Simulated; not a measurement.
SrFe2As2:

```
CELL_PARAMETERS angstrom
0.00000 2.78915 6.14825
2.75875 0.00000 6.14825
2.75875 2.78915 0.00000
ATOMIC_POSITIONS crystal
Sr 0.00000 0.00000 0.00000
As 0.63880 0.63880 0.36120
As 0.36120 0.36120 0.63880
Fe 0.25000 0.25000 0.25000
Fe 0.75000 0.75000 0.75000
```

| Property | Result |
| --- | --- |
| Program | unnamed code |
| Task | single point |
| Functional | PBEsol |
| Potentials or basis | built-in PAW |
| Cutoff | 420 eV (not typed: the program's choice for these potentials) |
| k mesh | 7 × 7 × 7 |
| Occupations | fermi-dirac, width 0.05 eV |
| Spin | collinear spin, ferromagnetic start |
| Starting moments | [0.0, 0.0, 0.0, 3.0, 3.0] μB |

On this cell: pressure -5.6 GPa; largest force 1.032 eV/Å; net moment 0.00 μB per cell; site moments Sr +0.00; As -0.00; Fe -1.69, +1.69 μB; band gap on the k mesh none (metal or under the smearing width).

The same run follows on a disturbed copy (atoms moved at random, drawn with an rms of 0.05 Å):

```
Sr As Fe
1.0
     0.00000    2.78915    6.14825
     2.75875    0.00000    6.14825
     2.75875    2.78915    0.00000
Sr As Fe
1 2 2
Direct
  0.00570 0.99664 0.99414
  0.63073 0.65195 0.36758
  0.35908 0.36546 0.62146
  0.24103 0.25143 0.25410
  0.74342 0.75326 0.74503
```

Problem. What does the disturbed cell give?

Solution. The energy (extrapolated to zero smearing) moves by +7.4 meV/atom; pressure -5.3 GPa; largest force 1.374 eV/Å; net moment 0.01 μB per cell; site moments Sr +0.00; As -0.00, +0.00; Fe +1.64, -1.62 μB; band gap on the k mesh none (metal or under the smearing width).

Forces in eV/Å, atoms in the order of the input:
```
Sr   0.088 -0.065 -0.044
As  -0.495 -0.165  0.488
As   0.263  0.254 -1.325
Fe  -0.140 -0.322  0.494
Fe   0.285  0.298  0.387
```

Stress tensor (GPa, compression positive):
```
-4.28 -0.12  1.32
-0.12 -5.41  0.81
 1.32  0.81 -6.22
```

Caveats: the PAW data sets come from PBE, with cores solved anew for the run's functional, which leaves a small shift of forces and pressure; the starting moments weren't kept; forces of over 1 eV/Å show positions far from the minimum, so gaps and moduli don't describe the material at rest (some runs).

Timing: one of the runs behind this, the PBEsol single point (5 atoms in its input), took 6.2 min of wall time on 2 threads of Arm Neoverse V2, with a peak memory of 1.2 GiB. Launch command: `dft run input.yaml --threads 2 --pin off --max-ram 5632MiB --backend cpu --events-out ev --progress --plain --runs-dir out`. The host was shared with other jobs. The program was a development build.
